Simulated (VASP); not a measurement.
# Be (P6_3/mmc) in VASP: further runs

Aim: see how the results for Be move with the level of theory and the settings. Levels: vdW-DF2, PBE+D4, vdW-DF-cx, PBEsol+D3. Tasks: elastic constants, hyperfine couplings, core levels, optical spectrum.

Everything below comes from runs of VASP 6.6.1. Logs are shortened: lines on timing, memory, paths and dates and some standing lists are left out, and cuts for length are marked.

### 1 Starting point

It takes space group P6_3/mmc (No. 194, hexagonal). The conventional cell has a = 2.285 Å, b = 2.285 Å, c = 3.584 Å, α = 90.00°, β = 90.00°, γ = 120.00°. Around Be (site symmetry -6m2) lie 12 Be at 2.23 to 2.29 Å.

### 2 Elastic constants, vdW-DF2

POSCAR reads:

```
Be
1.0
    2.2853000000      0.0000000000      0.0000000000
   -1.1426500000      1.9791278553      0.0000000000
    0.0000000000      0.0000000000      3.5842000000
Be
2
Direct
    0.6666666667      0.3333333333      0.7500000000
    0.3333333333      0.6666666667      0.2500000000
```

INCAR.step1 reads:

```
SYSTEM = Be
AGGAC = 0.0 ; ALGO = Fast
EDIFF = 1E-8 ; EDIFFG = -0.002
ENCUT = 600 ; GGA = ML
IBRION = 2 ; ISIF = 3
ISMEAR = 1 ; LASPH = .True.
LCHARG = .False. ; LREAL = .False.
LUSE_VDW = .True. ; LWAVE = .False.
NELM = 60 ; NSW = 40
PREC = Accurate ; SIGMA = 0.1
ZAB_VDW = -1.8867
```

INCAR.step2 reads:

```
SYSTEM = Be
AGGAC = 0.0 ; ALGO = Fast
EDIFF = 1E-8 ; ENCUT = 600
GGA = ML ; IBRION = 6
ISIF = 3 ; ISMEAR = 1
LASPH = .True. ; LCHARG = .False.
LREAL = .False. ; LUSE_VDW = .True.
LWAVE = .False. ; NELM = 60
NFREE = 2 ; NSW = 1
POTIM = 0.015 ; PREC = Accurate
SIGMA = 0.1 ; ZAB_VDW = -1.8867
```

KPOINTS reads:

```
k-points
0
Gamma
  10 10 6
  0 0 0
```

Potentials or basis: VASP PAW PBE potentials, release 64 (Be).

Started as:

```
$ cat potpaw_PBE.64/Be/POTCAR > POTCAR
$ cp INCAR.step1 INCAR
$ mpirun -np 1 vasp_std > vasp.out
$ cp CONTCAR POSCAR
$ cp INCAR.step2 INCAR
$ mpirun -np 1 vasp_std > vasp.out
```

OUTCAR:

```text
SYSTEM = Be
   EDIFF = 1E-8
   ENCUT = 600
   GGA = ML
   IBRION = 6
   ISIF = 3
   ISMEAR = 1
   LASPH = .True.
   LREAL = .False.
   NELM = 60
   NFREE = 2
   NSW = 1
   POTIM = 0.015
   PREC = Accurate

 ion  position               nearest neighbor table
   1  0.667  0.333  0.750-   2 2.19   2 2.19   2 2.19   2 2.19   2 2.19   2 2.19
   2  0.333  0.667  0.250-   1 2.19   1 2.19   1 2.19   1 2.19   1 2.19   1 2.19

  LATTYP: Found a hexagonal cell.
 ALAT       =     2.2747174884
 C/A-ratio  =     1.5438058848

  Lattice vectors:

 A1 = (   2.2747174884,   0.0000000000,   0.0000000000)
 A2 = (  -1.1373587442,   1.9699631314,   0.0000000000)
 A3 = (   0.0000000000,   0.0000000000,   3.5117222449)

Analysis of symmetry for initial positions (statically):
=====================================================================
 Subroutine PRICEL returns:
 Original cell was already a primitive cell.

 Routine SETGRP: Setting up the symmetry group for a
 hexagonal supercell.

 Subroutine GETGRP returns: Found 24 space group operations
 (whereof 12 operations were pure point group operations)
 out of a pool of 24 trial point group operations.

The static configuration has the point symmetry D_3d.
 The point group associated with its full space group is D_6h.

Analysis of symmetry for dynamics (positions and initial velocities):
=====================================================================
 Subroutine PRICEL returns:
 Original cell was already a primitive cell.

 Routine SETGRP: Setting up the symmetry group for a
 hexagonal supercell.

 Subroutine GETGRP returns: Found 24 space group operations
 (whereof 12 operations were pure point group operations)
 out of a pool of 24 trial point group operations.

The dynamic configuration has the point symmetry D_3d.
 The point group associated with its full space group is D_6h.

 Subroutine INISYM returns: Found 24 space group operations
 (whereof 12 operations are pure point group operations),
 and found     1 'primitive' translations

----------------------------------------------------------------------------------------

                                     Primitive cell

  volume of cell :      15.7364

  direct lattice vectors                    reciprocal lattice vectors
     2.274717488  0.000000000  0.000000000     0.439615031  0.253811857  0.000000000
    -1.137358744  1.969963131  0.000000000     0.000000000  0.507623713  0.000000000
     0.000000000  0.000000000  3.511722245     0.000000000  0.000000000  0.284760562

  length of vectors
     2.274717488  2.274717488  3.511722245     0.507623713  0.507623713  0.284760562

  position of ions in fractional coordinates (direct lattice)
     0.666666667  0.333333333  0.750000000
     0.333333333  0.666666667  0.250000000

  ion indices of the primitive-cell ions
   primitive index   ion index
                 1           1
                 2           2

----------------------------------------------------------------------------------------

 KPOINTS: k-points

Automatic generation of k-mesh.
 Grid dimensions read from file:
 generate k-points for:   10   10    6

[... 103 lines left out ...]
   NGX =  9   NGY =  9   NGZ = 15

--------------------------------------- Ionic step        1  -------------------------------------------

 number of electron       4.0000000 magnetization

 Free energy of the ion-electron system (eV)
  ---------------------------------------------------
  ext. energy  EPLUGINS =         0.00000000
  ---------------------------------------------------
  free energy    TOTEN  =        -5.75838770 eV

  energy without entropy =       -5.75870062  energy(sigma->0) =       -5.75849200

------------------------ aborting loop because EDIFF is reached ----------------------------------------

  FORCE on cell =-STRESS in cart. coord.  units (eV):
  Direction    XX          YY          ZZ          XY          YZ          ZX
  --------------------------------------------------------------------------------------
  -------------------------------------------------------------------------------------
  Total        0.0011821      0.0011821     -0.0003276      0.0000000     -0.0000000      0.0000000
  in kB        0.1203567      0.1203567     -0.0333531      0.0000000     -0.0000000      0.0000000
  external PRESSURE =       0.0691201 kB  Pullay stress =       0.0000000 kB
[... 97 lines left out ...]
  energy  without entropy=       -5.7547218944  energy(sigma->0) =       -5.75468427

Total vdW correction in eV:      0.0232874

[... ionic steps 4 to 14 ...]

--------------------------------------- Ionic step       15  -------------------------------------------

 number of electron       4.0000000 magnetization
[... 73 lines left out ...]
--------------------------------------- Ionic step       17  -------------------------------------------

 number of electron       4.0000000 magnetization

 Free energy of the ion-electron system (eV)
  ---------------------------------------------------
  ext. energy  EPLUGINS =         0.00000000
  ---------------------------------------------------
  free energy    TOTEN  =        -5.75748107 eV

  energy without entropy =       -5.75779493  energy(sigma->0) =       -5.75758569

 E-fermi :   7.0115     XC(G=0): -10.6012

 val. band max:        6.8223415473   @ k =   0.3000   0.2000   0.0000
 cond. band min:       7.0940370532   @ k =   0.3000   0.3000   0.3333
 fundamental gap:      0.2716955059
 Fermi energy:         7.0115482490

 k-point     1 :       0.0000    0.0000    0.0000
  band No.  band energies     occupation
      1      -4.3042      2.00000
      2       2.7265      2.00000
      3       8.5146     -0.00000
      4      22.3354      0.00000
      5      22.3354      0.00000
      6      25.3062      0.00000
[... 199 lines left out ...]
 k-point    24 :       0.4000    0.1000    0.1667
  band No.  band energies     occupation
      1       1.7171      2.00000
      2       4.6539      2.00000
      3       9.3088      0.00000
      4      12.1822      0.00000
      5      13.9378      0.00000
      6      16.9345      0.00000

 [... further k-points ...]
[... 5 lines left out ...]
  --------------------------------------------------------------------------------------
  -------------------------------------------------------------------------------------
  Total        0.0023214      0.0023214      0.0037151      0.0000000      0.0000000      0.0000000
  in kB        0.2363537      0.2363537      0.3782458      0.0000000      0.0000000      0.0000000
  external PRESSURE =       0.2836510 kB  Pullay stress =       0.0000000 kB
[... 21 lines left out ...]
  energy  without entropy=       -5.7577949290  energy(sigma->0) =       -5.75758569

Total vdW correction in eV:      0.0240242

 INTERNAL STRAIN TENSORS FROM STRAINED CELLS
 ============================================

 INTERNAL STRAIN TENSOR FOR ION    1 for displacements in x,y,z  (eV/Angst):
          X           Y           Z          XY          YZ          ZX
  --------------------------------------------------------------------------------
  x    -0.00000     0.00000     0.00000     1.76662     0.00000     0.00000
  y     1.79991    -1.86244    -0.00000     0.00002     0.00001    -0.00002
  z    -0.00000    -0.00000     0.00000     0.00000     0.00297     0.00000

 INTERNAL STRAIN TENSORS FROM DISPLACED ATOMS
 ============================================

 INTERNAL STRAIN TENSOR FOR ION    1 for displacements in x,y,z  (eV/Angst):
          X           Y           Z          XY          YZ          ZX
  --------------------------------------------------------------------------------
  x     0.00000     0.00000     0.00000     1.62657     0.00000     0.00000
  y     1.62657    -1.62657    -0.00000     0.00000     0.00000     0.00000
  z    -0.00000    -0.00000    -0.00000     0.00000    -0.00000     0.00000

 INTERNAL STRAIN TENSOR FOR ION    2 for displacements in x,y,z  (eV/Angst):
          X           Y           Z          XY          YZ          ZX
  --------------------------------------------------------------------------------
  x     0.00000     0.00000     0.00000    -1.62657     0.00000     0.00000
  y    -1.62657     1.62657     0.00000     0.00000     0.00000     0.00000
  z     0.00000     0.00000     0.00000     0.00000     0.00000     0.00000

 Eigenvectors and eigenvalues of the dynamical matrix
 ----------------------------------------------------

   1 f  =   20.909035 THz   131.375342 2PiTHz  697.450339 cm-1    86.472782 meV
             X         Y         Z           dx          dy          dz
      1.137359  0.656654  2.633792     0.000000    0.000000    0.707107
     -0.000000  1.313309  0.877931    -0.000000   -0.000000   -0.707107
[... 16 lines left out ...]
   5 f  =    0.000000 THz     0.000001 2PiTHz    0.000005 cm-1     0.000001 meV
             X         Y         Z           dx          dy          dz
      1.137359  0.656654  2.633792    -0.011860   -0.304041   -0.638293
     -0.000000  1.313309  0.877931    -0.011860   -0.304041   -0.638293

   6 f/i=    0.000000 THz     0.000001 2PiTHz    0.000004 cm-1     0.000000 meV
             X         Y         Z           dx          dy          dz
      1.137359  0.656654  2.633792    -0.698241    0.105256   -0.037163
     -0.000000  1.313309  0.877931    -0.698241    0.105256   -0.037163

--------------------------------------------------------------------------------------------------------

 ELASTIC MODULI CONTR FROM IONIC RELAXATION (kBar)
 Direction    XX          YY          ZZ          XY          YZ          ZX
 --------------------------------------------------------------------------------
 XX         -68.4083     68.4083      0.0000      0.0000     -0.0000      0.0000
 YY          68.4083    -68.4083     -0.0000     -0.0000     -0.0000      0.0000
 ZZ           0.0000     -0.0000     -0.0000     -0.0000     -0.0000      0.0000
 XY           0.0000     -0.0000     -0.0000    -68.4083     -0.0000      0.0000
 YZ          -0.0000     -0.0000     -0.0000     -0.0000     -0.0000      0.0000
 ZX           0.0000      0.0000      0.0000      0.0000      0.0000      0.0000
 --------------------------------------------------------------------------------

 TOTAL ELASTIC MODULI (kBar)
 Direction    XX          YY          ZZ          XY          YZ          ZX
 --------------------------------------------------------------------------------
 XX        3190.9243     65.1552    206.0347      0.0000     -0.0000      0.0000
 YY          65.1552   3190.9243    206.0347     -0.0000     -0.0000      0.0000
 ZZ         206.0347    206.0347   3911.2586     -0.0000     -0.0000      0.0000
 XY           0.0000     -0.0000     -0.0000   1562.8846     -0.0000      0.0000
 YZ          -0.0000     -0.0000     -0.0000     -0.0000   1841.1546      0.0000
 ZX           0.0000      0.0000      0.0000     -0.0000      0.0000   1841.1547
 --------------------------------------------------------------------------------
```

Run time: 5.2 min. Hardware: 1 thread of AMD EPYC 7R43 (Zen 3), shared host; peak memory 0.22 GiB.

What came out:

```
Relaxed volume                         : 7.87 Å³/atom
Relaxed cell                           : a = 2.275 Å, b = 2.275 Å, c = 3.512 Å, α = 90.00°, β = 90.00°, γ = 120.00°
Space group after relaxing (to 0.05 Å) : P6_3/mmc (No. 194)
Voigt bulk modulus                     : 125 GPa
Highest phonon frequency at Γ          : 697 cm⁻¹
```

Step by step:
| step | energy change (eV) | largest force (eV/Å) | pressure (GPa) | volume (Å³) |
| --- | --- | --- | --- | --- |
| 1 | 0.0000 | 0.0000 | -3.71 | 16.21 |
| 2 | -0.0087 | 0.0000 | -0.30 | 15.77 |
| 3 | -0.0088 | 0.0000 | 0.01 | 15.74 |
| 4 | -0.0088 | 0.0000 | 0.09 | 15.73 |
| 5 | -0.0088 | 0.0000 | 0.01 | 15.74 |

Final structure:
```
CELL_PARAMETERS angstrom
2.27472 0.00000 0.00000
-1.13736 1.96996 0.00000
0.00000 0.00000 3.51172
ATOMIC_POSITIONS crystal
Be 0.66667 0.33333 0.75000
Be 0.33333 0.66667 0.25000
```

Phonon frequencies in cm⁻¹ (negative: imaginary):
```csv
q point,frequencies
"(0.000, 0.000, 0.000)",0 0 0 487 487 697
```

Elastic tensor in Voigt notation (GPa, in the Cartesian axes of the cell as first typed):
```
319   7  21   0   0   0
  7 319  21   0   0   0
 21  21 391   0   0   0
  0   0   0 184   0   0
  0   0   0   0 184   0
  0   0   0   0   0 156
```

Clamped-ion elastic tensor (GPa):
```
326   0  21   0   0   0
  0 326  21   0   0   0
 21  21 391   0   0   0
  0   0   0 184   0   0
  0   0   0   0 184   0
  0   0   0   0   0 163
```

Caveat: the PAW data sets were made with another functional, which shifts forces and pressure a little.

### 3 Hyperfine couplings, PBE+D4, collinear spin, antiferromagnetic start

INCAR reads:

```
SYSTEM = Be
PREC = Accurate
ENCUT = 520
EDIFF = 1E-6
ISMEAR = -1
SIGMA = 0.1
LREAL = .FALSE.
LASPH = .TRUE.
NELM = 80
ALGO = Fast
ISIF = 2
LWAVE = .FALSE.
LCHARG = .FALSE.
ISPIN = 2
MAGMOM = 0.5 -0.5
LORBIT = 11
NUPDOWN = 1
GGA = PE
IVDW = 13
LHYPERFINE = .TRUE.
```

KPOINTS reads:

```
Automatic mesh
0
G
  13 13 8
  0 0 0
```

POSCAR is that of step 2.

Potentials or basis: VASP PAW PBE potentials, release 64 (Be).

Started as:

```
$ cat potpaw_PBE.64/Be/POTCAR > POTCAR
$ mpirun -np 1 vasp_std > vasp.out
```

OUTCAR:

```text
SYSTEM = Be
   PREC = Accurate
   ENCUT = 520
   EDIFF = 1E-6
   ISMEAR = -1
   LREAL = .FALSE.
   LASPH = .TRUE.
   NELM = 80
   ISIF = 2
   ISPIN = 2
   LORBIT = 11
   NUPDOWN = 1
   GGA = PE
   IVDW = 13

 ion  position               nearest neighbor table
   1  0.667  0.333  0.750-   2 2.23   2 2.23   2 2.23   2 2.23   2 2.23   2 2.23
   2  0.333  0.667  0.250-   1 2.23   1 2.23   1 2.23   1 2.23   1 2.23   1 2.23

  LATTYP: Found a hexagonal cell.
 ALAT       =     2.2853000000
 C/A-ratio  =     1.5683717674

  Lattice vectors:

 A1 = (   2.2853000000,   0.0000000000,   0.0000000000)
[... 687 lines left out ...]
 -------------------------------------------------------------

 Dipolar hyperfine coupling parameters (MHz)
 ---------------------------------------------------------------------
  ion      A_xx      A_yy      A_zz      A_xy      A_xz      A_yz
 ---------------------------------------------------------------------
   1       0.000     0.000    -0.000     0.000    -0.000    -0.000
   2      -0.000    -0.000     0.000    -0.000     0.000     0.000
 ---------------------------------------------------------------------

 Total hyperfine coupling parameters after diagonalization (MHz)
 (convention: |A_zz| > |A_xx| > |A_yy|)
 ----------------------------------------------------------------------
  ion      A_xx      A_yy      A_zz     asymmetry (A_yy - A_xx)/ A_zz
 ----------------------------------------------------------------------
   1      -0.007    -0.007    -0.007      -0.000
   2       0.007     0.007     0.007      -0.000
 ---------------------------------------------------------------------

 total charge

# of ion       s       p       d       tot
------------------------------------------
    1        0.424   0.715   0.000   1.138
    2        0.424   0.715   0.000   1.138
--------------------------------------------------
tot          0.847   1.430   0.000   2.277

 magnetization (x)

# of ion       s       p       d       tot
------------------------------------------
    1       -0.000   0.000   0.000   0.000
    2        0.000  -0.000   0.000  -0.000
--------------------------------------------------
tot          0.000   0.000   0.000   0.000
```

stdout:

```text
POSCAR found type information on POSCAR Be
 POSCAR found :  1 types and       2 ions
 scaLAPACK will be used
 LDA part: xc-table for (Slater+PW92), standard interpolation
 POSCAR, INCAR and KPOINTS ok, starting setup
 FFT: planning ... GRIDC
 FFT: planning ... GRID_SOFT
 FFT: planning ... GRID
 WAVECAR not read
 entering main loop
```

Run time: 27 s. Hardware: 1 thread of AMD EPYC 7R43 (Zen 3), shared host; peak memory 0.1 GiB.

What came out:

```
Free energy                                           : -6.1121 eV
Pressure                                              : 9.2 GPa
Net moment                                            : 0.00 μB per cell
Valence electrons inside the program's atomic spheres : Be 1.14
Dispersion energy per atom                            : -0.111 eV
```

Stress tensor (GPa, compression positive):
```
 7.40  0.00  0.00
 0.00  7.40  0.00
 0.00  0.00 12.94
```

Hyperfine coupling, principal values (MHz):
| atom | values |
| --- | --- |
| 1 Be | 0.0, 0.0, 0.0 |
| 2 Be | 0.0, 0.0, 0.0 |

Caveat: the total moment is fixed, so each spin has its own Fermi level.

[end of part 1 of 2]
